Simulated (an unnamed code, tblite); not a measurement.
## A script for ZnCl2 (GFN2-xTB)

These are simulated results from tblite 0.8.0, not measurements. The cell began as a measured structure and was relaxed with r2SCAN+rVV10 in plane waves (unnamed code). All runs are without spin polarisation.

It is trigonal, R-3m (No. 166); conventional cell a = 3.535 Å, c = 17.427 Å, 20.95 Å³ an atom. Around Zn lie 6 Cl at 2.45 Å; around Cl lie 3 Zn at 2.45 Å.

tblite solves periodic systems at the zone centre alone, so the script builds a cluster of 3×3×1 conventional cells (81 atoms), which folds in a coarse mesh of k points.

Input script:

```python
import json
from ase import Atoms
from ase.build import make_supercell
from ase.units import Bohr, GPa, Hartree
from tblite.interface import Calculator

atoms = Atoms(['Zn', 'Cl', 'Cl'],
              cell=[[1.76726917, 1.02033333, 5.80912318], [-1.76726917, 1.02033333, 5.80912318], [0.0, -2.04066666, 5.80912318]],
              scaled_positions=[[0.0, 0.0, 0.0], [0.255124067, 0.255124067, 0.255124067], [0.744875933, 0.744875933, 0.744875933]],
              pbc=True)
cluster = make_supercell(atoms, [[3, -3, 0], [0, 3, -3], [1, 1, 1]])
calc = Calculator('GFN2-xTB', cluster.numbers, cluster.positions / Bohr, lattice=cluster.cell[:] / Bohr, periodic=cluster.pbc)
calc.set('temperature', 0.02 / Hartree)
calc.set('max-iter', 150)
res = calc.singlepoint()
levels = res.get('orbital-energies') * Hartree
nv = round(res.get('orbital-occupations').sum() / 2)
cells = len(cluster) // len(atoms)
out = {'energy_per_cell': res.get('energy') * Hartree / cells, 'homo': levels[nv - 1], 'lumo': levels[nv],
       'stress': (-res.get('virial') * Hartree / cluster.get_volume() / GPa).tolist(), 'charges': res.get('charges')[:len(atoms)].tolist(), 'electrons': 2 * nv / cells}
json.dump(out, open('results.json', 'w'))
for key, value in out.items():
    print(key, value)
```

Command: `python run.py`.

The log:

```
------------------------------------------------------------
  cycle        total energy    energy error   density error
------------------------------------------------------------
      1     -252.6333135874  -2.5278172E+02   5.3504392E-01
      2     -265.1143119346  -1.2480998E+01   7.2304150E-01
      3     -265.0081715823   1.0614035E-01   7.6303979E-01
      4     -265.0515549282  -4.3383346E-02   1.3317775E-01
      5     -265.3318949195  -2.8033999E-01   4.5398054E-02
      6     -265.4258499596  -9.3955040E-02   3.1857510E-02
      7     -265.4589964800  -3.3146520E-02   1.8228765E-02
      8     -265.4738971226  -1.4900643E-02   1.8232577E-03
      9     -265.4735978387   2.9928390E-04   2.2547855E-03
     10     -265.4739041021  -3.0626336E-04   3.1144057E-04
     11     -265.4739083737  -4.2716296E-06   6.4751163E-05
     12     -265.4739084172  -4.3533703E-08   6.1381188E-05
     13     -265.4739086156  -1.9834124E-07   2.3561521E-05
     14     -265.4739086456  -3.0043566E-08   3.3136473E-06
------------------------------------------------------------

energy_per_cell -267.55233361310064
homo -12.130989302356674
lumo -6.9684962929397125
stress [[0.37300468499023876, -6.786819135472971e-06, 1.4271128704660856e-08], [-6.786819135526592e-06, 0.3729969159317729, -1.4151741718859937e-09], [1.427112872512717e-08, -1.4151741600490002e-09, -5.610829341018399]]
charges [0.27916671870259036, -0.13958265432849293, -0.1395825686342824]
electrons 16.0
```

The cycle table is in hartree for the whole cluster, and the lines after it are in eV (the energy for one cell). The printed stress is in GPa and positive in compression, and the pressure is its mean diagonal.

GFN2-xTB gives a gap of 5.16 eV. On the same cell, plane-wave PBE (unnamed code, 8×8×8 k points and the special points) gives a gap of 4.30 eV and r2SCAN a gap of 4.99 eV; on shared hosts these took about 3.1 and 7.6 core-seconds on the 3-atom cell. Semilocal gaps usually lie below measured ones. xTB was fitted to molecules, so gaps, charges and pressures of solids can be far off, and the gap also depends on the size of the cluster.

The same script was run on cells scaled at fixed shape and fractional coordinates:

| volume (Å³/atom) | energy (meV/atom) | pressure (GPa, positive in compression) | gap (eV) |
| --- | --- | --- | --- |
| 18.44 | 25.3 | 5.44 | 6.84 |
| 19.69 | -1.3 | 1.64 | 5.91 |
| 20.95 | 0.0 | -1.62 | 5.16 |
| 22.21 | 21.9 | -3.88 | 4.56 |
| 23.46 | 58.9 | -5.54 | 4.06 |

A Birch-Murnaghan fit puts the minimum at 20.24 Å³/atom, 3.4 % below the given cell, with a bulk modulus of 49.6 GPa at fixed shape.

xTB was fitted mostly to molecules, and a small cluster samples few k points, so gaps, pressures and kinks along a curve can be far from a solid's.
